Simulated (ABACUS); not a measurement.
Runs of ABACUS 3.10.1 on BaF2 (Frankdicksonite). Symmetry: Fm-3m, No. 225, cubic system. Conventional cell: a = 6.200 Å, b = 6.200 Å, c = 6.200 Å, α = 90.00°, β = 90.00°, γ = 90.00°. Ba (site symmetry m-3m) has 8 F at 2.68 Å as nearest neighbours. F (site symmetry -43m) is surrounded by 4 Ba at 2.68 Å. 

```csv
task,level,potentials or basis,cell,k mesh,cutoff (eV),optimiser,force threshold,max steps,cell moves,symmetry key,gap on the mesh (eV),pressure (GPa)
relaxation of cell and atoms,r2SCAN,"SG15 ONCV 1.2 PBE, plane waves",relaxed,5 × 5 × 5,1320,ASE LBFGS,0.02 eV/Å,60,yes,1,7.39,0.0
single point,r2SCAN,"SG15 ONCV 1.2 PBE, plane waves",as given,5 × 5 × 5,1320,-,-,-,-,1,7.36,-0.4
single point,PBE,"PseudoDojo NC SR 0.4.1 PBE standard, plane waves",as given,8 × 8 × 8,1143,-,-,-,-,1,6.81,(a)
single point,PBE,"PseudoDojo NC SR 0.4.1 PBE standard, plane waves","atoms moved at random, drawn with an rms of 0.05 Å",8 × 8 × 8,1143,-,-,-,-,1,6.81,1.8
```

Alike in all rows: no spin polarisation; smearing fermi-dirac 0.05 eV.

Task: Estimate the missing entries.

Result: (a) 1.7.

Caveats: spin-orbit coupling is left out, which moves the levels of the heavy elements; the potentials were made for another functional, which shifts forces and pressure (some runs); an odd mesh through Γ misses points on the zone boundary, where band edges often lie (some runs); this release of the barium file is off (some runs).

A k mesh can miss the band edges, and the runs leave out spin-orbit coupling on Ba.

Wall-clock times with 3 atoms in the input: r2SCAN band structure, 51 s on 4 MPI ranks of Intel Xeon Platinum 8259CL (Skylake/Cascade Lake); PBE single point (2 runs), 10 s to 1.7 min each on 4 MPI ranks of Intel Xeon Platinum 8488C (Sapphire Rapids); r2SCAN cell relaxation, 1.9 min on 4 MPI ranks of Intel Xeon Platinum 8259CL (Skylake/Cascade Lake). Each time covers all that its run computed. The hosts were shared, so the times are rough.
